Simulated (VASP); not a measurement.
# ZrH (P4_2/mmc) in VASP: notebook, part 2 of 2

VASP 6.6.1.

## 3. Single point, PBE

Contents of INCAR:

```
SYSTEM = ZrH
PREC = Accurate
ENCUT = 500
EDIFF = 1E-6
ISMEAR = 0
SIGMA = 0.02
LREAL = .FALSE.
LASPH = .TRUE.
NELM = 100
ALGO = Normal
ISIF = 2
LWAVE = .FALSE.
LCHARG = .FALSE.
GGA = PE
NBANDS = 21
```

Contents of KPOINTS:

```
regular mesh
0
G
  4 4 3
  0 0 0
```

Contents of POSCAR:

```
ZrH
1.0
    3.2427916985      0.0000000000      0.0000000000
    0.0000000000      3.2427916985      0.0000000000
    0.0000000000      0.0000000000      4.9480000000
Zr H
2 2
Direct
    0.5000000000      0.0000000000      0.5000000000
    0.0000000000      0.5000000000      0.0000000000
    0.0000000000      0.0000000000      0.2500000000
    0.0000000000      0.0000000000      0.7500000000
```

Potentials or basis: VASP PAW PBE potentials, release 64 (Zr_sv_GW, H_GW).

On the command line:

```
$ cat potpaw_PBE.64/Zr_sv_GW/POTCAR potpaw_PBE.64/H_GW/POTCAR > POTCAR
$ mpirun -np 1 vasp_std > vasp.out
```

OUTCAR:

```text
SYSTEM = ZrH
   PREC = Accurate
   ENCUT = 500
   EDIFF = 1E-6
   ISMEAR = 0
   LREAL = .FALSE.
   LASPH = .TRUE.
   NELM = 100
   ISIF = 2
   GGA = PE

 ion  position               nearest neighbor table
   1  0.500  0.000  0.500-
   2  0.000  0.500  0.000-
   3  0.000  0.000  0.250-
   4  0.000  0.000  0.750-

  LATTYP: Found a simple tetragonal cell.
 ALAT       =     3.2427916985
 C/A-ratio  =     1.5258457712

  Lattice vectors:

 A1 = (   3.2427916985,   0.0000000000,   0.0000000000)
 A2 = (   0.0000000000,   3.2427916985,   0.0000000000)
 A3 = (   0.0000000000,   0.0000000000,   4.9480000000)

Analysis of symmetry for initial positions (statically):
=====================================================================
 Subroutine PRICEL returns:
 Original cell was already a primitive cell.

 Routine SETGRP: Setting up the symmetry group for a
 simple tetragonal supercell.

 Subroutine GETGRP returns: Found 16 space group operations
 (whereof  8 operations were pure point group operations)
 out of a pool of 16 trial point group operations.

The static configuration has the point symmetry D_2h.
 The point group associated with its full space group is D_4h.

Analysis of symmetry for dynamics (positions and initial velocities):
=====================================================================
 Subroutine PRICEL returns:
 Original cell was already a primitive cell.

 Routine SETGRP: Setting up the symmetry group for a
 simple tetragonal supercell.

 Subroutine GETGRP returns: Found 16 space group operations
 (whereof  8 operations were pure point group operations)
 out of a pool of 16 trial point group operations.

The dynamic configuration has the point symmetry D_2h.
 The point group associated with its full space group is D_4h.

[... 105 lines left out ...]
   EFERMI_NEDOS =   21; number of points for ismear=-14 and -15
   IALGO  =     38    algorithm
   IMIX   =      4    mixing-type and parameters
     AMIX     =   0.40;   BMIX     =  1.00
     AMIX_MAG =   1.60;   BMIX_MAG =  1.00
  volume/ion in A,a.u.               =      13.01        87.78
  Fermi-wavevector in a.u.,A,eV,Ry     =   1.299102  2.454947 22.962100  1.687667
  Thomas-Fermi vector in A             =   2.430388
   LORBIT       =      0    0 simple, 1 ext, 2 COOP (PROOUT), +10 PAW based schemes
   GGA     = PE    functional components
   LHFCALC =     F    Hartree Fock is set to
   AEXX    =    0.0000 exact exchange contribution
   IVDW    =     0    specifies the selected vdW correction
   LEPSILON=     F    determine dielectric tensor
   LRPA    =     F    only Hartree local field effects (RPA)
 non-spin polarized calculation
 Gauss-broadening in eV      SIGMA  =   0.02
  energy-cutoff  :      500.00
  volume of cell :       52.03
 maximum number of plane-waves:      1340
 NGX is ok and might be reduce to    24
   NGX = 11   NGY = 11   NGZ = 19

 number of electron      26.0000000 magnetization

 Free energy of the ion-electron system (eV)
  ---------------------------------------------------
  ext. energy  EPLUGINS =         0.00000000
  ---------------------------------------------------
  free energy    TOTEN  =       -29.05631954 eV

  energy without entropy =      -29.05519024  energy(sigma->0) =      -29.05575489

 E-fermi :   8.2092     XC(G=0): -11.0346

 val. band max:        8.2090854422   @ k =   0.0000   0.0000   0.0000
 cond. band min:       8.3075852036   @ k =   0.2500   0.2500   0.3333
 fundamental gap:      0.0984997615
 Fermi energy:         8.2091719201

 k-point     1 :       0.0000    0.0000    0.0000
  band No.  band energies     occupation
      1     -40.7706      2.00000
      2     -40.6644      2.00000
      3     -19.1430      2.00000
      4     -18.6560      2.00000
      5     -18.6560      2.00000
      6     -18.4481      2.00000
[... 277 lines left out ...]
     20      14.8083      0.00000
     21      14.9282      0.00000

------------------------ aborting loop because EDIFF is reached ----------------------------------------

  FORCE on cell =-STRESS in cart. coord.  units (eV):
  Direction    XX          YY          ZZ          XY          YZ          ZX
  --------------------------------------------------------------------------------------
  -------------------------------------------------------------------------------------
  Total       -0.3128860     -0.3128860      0.5171036     -0.0000000      0.0000000      0.0000000
  in kB       -9.6344950     -9.6344950     15.9228332     -0.0000000      0.0000000      0.0000000
  external PRESSURE =      -1.1153856 kB  Pullay stress =       0.0000000 kB

 VOLUME and BASIS-vectors are now :
 -----------------------------------------------------------------------------
  energy-cutoff  :      500.00
  volume of cell :       52.03
      direct lattice vectors                 reciprocal lattice vectors
     3.242791699  0.000000000  0.000000000     0.308376267  0.000000000  0.000000000
     0.000000000  3.242791699  0.000000000     0.000000000  0.308376267  0.000000000
     0.000000000  0.000000000  4.948000000     0.000000000  0.000000000  0.202101859

 POSITION                                       TOTAL-FORCE (eV/Angst)
 -----------------------------------------------------------------------------------
      1.62140      0.00000      2.47400         0.000000      0.000000      0.000000
      0.00000      1.62140      0.00000         0.000000      0.000000      0.000000
      0.00000      0.00000      1.23700        -0.000000      0.000000     -0.000000
      0.00000      0.00000      3.71100         0.000000     -0.000000     -0.000000
 -----------------------------------------------------------------------------------
    total drift:                                0.000000      0.000000     -0.000000

  FREE ENERGIE OF THE ION-ELECTRON SYSTEM (eV)
  ---------------------------------------------------
  free  energy   TOTEN  =       -29.0563195413 eV

  energy  without entropy=      -29.0551902376  energy(sigma->0) =      -29.05575489
```

stdout:

```text
POSCAR found type information on POSCAR ZrH
 POSCAR found :  2 types and       4 ions
 scaLAPACK will be used
 LDA part: xc-table for (Slater+PW92), standard interpolation
 POSCAR, INCAR and KPOINTS ok, starting setup
 FFT: planning ... GRIDC
 FFT: planning ... GRID_SOFT
 FFT: planning ... GRID
 WAVECAR not read
 entering main loop
```

Wall time 13 s (1 thread of AMD EPYC 9R14 (Zen 4), shared host); peak memory 0.13 GiB.

Results:

| Item | Value |
| --- | --- |
| Free energy | -29.0563 eV |
| Pressure | -0.1 GPa |
| Band gap on the k mesh | none (metal or under the smearing width) |

Caveat: the k mesh is coarse (spacing up to 0.48 Å⁻¹), so the values aren't converged.

## 4. Single point, PBE

Contents of INCAR:

```
PREC = Accurate
ENCUT = 400
EDIFF = 1E-6
ISMEAR = 0
SIGMA = 0.02
LREAL = False
LASPH = True
NELM = 80
ALGO = Fast
ISIF = 2
LWAVE = False
LCHARG = True
GGA = PE
LELF = True
LVHAR = True
NBANDS = 21
```

Contents of KPOINTS:

```
Automatic mesh
0
Gamma
  4 4 3
```

POSCAR is that of step 3.

On the command line:

```
$ cat potpaw_PBE.64/Zr_sv_GW/POTCAR potpaw_PBE.64/H_GW/POTCAR > POTCAR
$ mpirun -np 1 vasp_std > vasp.out
```

It took 9.7 s on 1 thread of Intel Xeon 6975P-C (Granite Rapids), shared host; peak memory 0.15 GiB.

The run converged. Its results:

| Quantity | Value |
| --- | --- |
| Free energy | -29.0386 eV |
| Pressure | 0.2 GPa |
| Band gap on the k mesh | none (metal or under the smearing width) |

Stress tensor (GPa, compression positive):
```
-0.66  0.00  0.00
 0.00 -0.66  0.00
 0.00  0.00  1.90
```

Levels at points of the mesh, in eV from the Fermi level:
```tsv
k point	band 9	band 10	band 11	band 12	band 13	band 14	band 15	band 16	band 17	band 18
(0.00, 0.00, 0.00)	-8.59	-3.61	-3.06	-2.95	0.00	0.63	0.63	2.24	3.29	4.48
(0.50, 0.00, 0.00)	-6.51	-5.52	-2.01	-0.80	-0.64	-0.30	1.62	1.86	2.22	2.90
(0.50, 0.50, 0.00)	-6.77	-4.05	-2.97	-2.97	-1.93	2.77	3.95	4.28	4.28	4.54
```

Caveat: the k mesh is coarse (spacing up to 0.48 Å⁻¹), so the values aren't converged.

## 5. The reference run

An earlier run on the cell as given: functional PBE; potentials or basis VASP PAW PBE potentials, release 64 (Zr_sv, H); cutoff 520 eV; k mesh 8 × 8 × 6; occupations fermi-dirac, width 0.05 eV; no spin polarisation.

- Pressure: 1.0 GPa
- Band gap on the k mesh: none (metal or under the smearing width)

## 6. Summary

| potentials or basis | k mesh | cutoff (eV) | smearing | mesh quality | gap on the mesh (eV) | pressure (GPa) |
| --- | --- | --- | --- | --- | --- | --- |
| VASP PAW PBE potentials, release 64 (Zr_sv_GW, H_GW) | 4 × 4 × 3 | 500 | gaussian 0.02 eV | coarse | none | -0.1 |
| VASP PAW PBE potentials, release 64 (Zr_sv_GW, H_GW) | 4 × 4 × 3 | 400 | gaussian 0.02 eV | coarse | none | 0.2 |
| VASP PAW PBE potentials, release 64 (Zr_sv, H) | 8 × 8 × 6 | 520 | fermi-dirac 0.05 eV | not flagged | none | 1.0 |

Alike in all rows: task single point; level PBE; no spin polarisation; cell as given.

Caveats: some runs use coarse meshes.

Total energies depend on the potentials used, so only differences within one code and one set of settings carry meaning.
